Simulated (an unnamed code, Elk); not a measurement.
# ZrRh: levels along high-symmetry lines

```xyz
2
Lattice="3.2827 0.0000 0.0000 0.0000 3.2827 0.0000 0.0000 0.0000 3.2827" Properties=species:S:1:pos:R:3 pbc="T T T"
Zr    1.6414    1.6414    1.6414
Rh    0.0000    0.0000    0.0000
```

Atom numbers follow the list: Zr1, Rh2.

Conventional cell: a = 3.283 Å, b = 3.283 Å, c = 3.283 Å, α = 90.00°, β = 90.00°, γ = 90.00°. Zr (atom 1) has 8 Rh at 2.84 Å as nearest neighbours. Rh (atom 2) has 8 Zr at 2.84 Å as nearest neighbours.

The cell is the one relaxed in the Materials Project (mp-2808), not relaxed further here; entries there can be hypothetical.

Spin polarisation is left out, and whether a magnetic state lies lower isn't shown here.

These are results of Elk 11.2.3 with local patches, DFT, PBE, all-electron APW+lo, Dirac cores, scalar-relativistic bands with second-variational spin-orbit coupling, not measurements.

Numerical set-up: a Γ-centred 9×9×9 k mesh, Fermi–Dirac smearing of 0.0816 eV, R·Kmax = 8 on the mean sphere radius, lmax = 10, no spin polarisation; the unnamed code's LAPW agrees with Elk's plain run of this crystal in finding no gap (where the two part, Elk's levels and gaps are left out); second-variational spin–orbit splittings of p shells run somewhat low.

Points in fractions of the reciprocal vectors of this cell: Γ (0, 0, 0), X (0, 0.5, 0), M (0.5, 0.5, 0), R (0.5, 0.5, 0.5). The path joins them by straight lines in the order Γ–X–M–Γ–R–X–R–M; legs that retrace an earlier one aren't tabulated. Energies are in eV from the Fermi level.

Question: Metal or insulator at this level of theory?

Answer: No gap opens: metallic or semimetallic.

Question: Tabulate bands 26 to 33, counted from the lowest band of the run, along the path.

Answer: 
| k (1/Å) | point | band 26 | band 27 | band 28 | band 29 | band 30 | band 31 | band 32 | band 33 |
| --- | --- | --- | --- | --- | --- | --- | --- | --- | --- |
| 0.00 | Γ | -2.41 | -2.19 | -2.19 | 1.09 | 1.09 | 1.10 | 1.10 | 4.16 |
| 0.32 |  | -2.37 | -2.15 | -2.15 | 0.62 | 0.62 | 1.26 | 1.26 | 2.88 |
| 0.64 |  | -2.36 | -1.92 | -1.92 | -0.48 | -0.48 | 1.03 | 1.03 | 1.37 |
| 0.96 | X | -2.34 | -1.77 | -1.77 | -1.20 | -1.20 | 0.22 | 0.22 | 0.78 |
| 1.20 |  | -2.23 | -2.12 | -2.12 | -0.63 | -0.63 | -0.13 | -0.13 | 1.34 |
| 1.44 |  | -2.64 | -1.13 | -1.13 | -0.38 | -0.38 | 0.46 | 0.46 | 1.84 |
| 1.67 |  | -1.60 | -0.42 | -0.42 | 0.29 | 0.29 | 1.45 | 1.45 | 1.65 |
| 1.91 | M | -1.00 | -0.26 | -0.26 | 1.18 | 1.18 | 1.18 | 1.18 | 1.74 |
| 2.25 |  | -1.95 | -1.19 | -1.19 | 0.58 | 0.58 | 1.32 | 1.32 | 1.38 |
| 2.59 |  | -2.49 | -2.16 | -2.16 | 0.65 | 0.65 | 0.78 | 0.78 | 1.27 |
| 2.93 |  | -2.41 | -2.07 | -2.07 | 0.82 | 0.82 | 1.13 | 1.13 | 2.60 |
| 3.27 | Γ | -2.41 | -2.19 | -2.19 | 1.09 | 1.09 | 1.10 | 1.10 | 4.16 |
| 3.60 |  | -2.46 | -2.06 | -2.06 | 0.98 | 0.98 | 1.01 | 1.01 | 2.40 |
| 3.93 |  | -2.89 | -2.48 | -2.48 | 1.05 | 1.05 | 1.10 | 1.10 | 1.74 |
| 4.26 |  | -2.91 | -2.89 | -2.89 | 0.67 | 0.67 | 0.74 | 0.74 | 2.51 |
| 4.59 |  | -2.38 | -2.26 | -2.26 | -0.40 | -0.40 | -0.33 | -0.33 | 3.92 |
| 4.93 | R | -2.11 | -2.11 | -2.11 | -0.94 | -0.94 | -0.94 | -0.94 | 4.81 |
| 5.20 |  | -2.34 | -1.74 | -1.74 | -0.77 | -0.77 | -0.44 | -0.44 | 3.95 |
| 5.47 |  | -2.60 | -1.30 | -1.30 | -0.50 | -0.50 | 0.28 | 0.28 | 2.39 |
| 5.74 |  | -2.67 | -1.50 | -1.50 | -0.27 | -0.27 | 0.73 | 0.73 | 0.83 |
| 6.01 |  | -2.26 | -2.06 | -2.06 | -0.51 | -0.51 | -0.06 | -0.06 | 0.84 |
| 6.28 | X | -2.34 | -1.77 | -1.77 | -1.20 | -1.20 | 0.22 | 0.22 | 0.78 |
| 7.63 | R | -2.11 | -2.11 | -2.11 | -0.94 | -0.94 | -0.94 | -0.94 | 4.81 |
| 7.95 |  | -1.50 | -1.42 | -1.42 | -0.95 | -0.95 | -0.43 | -0.43 | 3.53 |
| 8.27 |  | -0.99 | -0.27 | -0.27 | 0.02 | 0.02 | 0.05 | 0.05 | 2.18 |
| 8.59 | M | -1.00 | -0.26 | -0.26 | 1.18 | 1.18 | 1.18 | 1.18 | 1.74 |

Wall time with 2 atoms in the input: unnamed code, 15 s, on one thread (processor not recorded). The unnamed code was a development build.
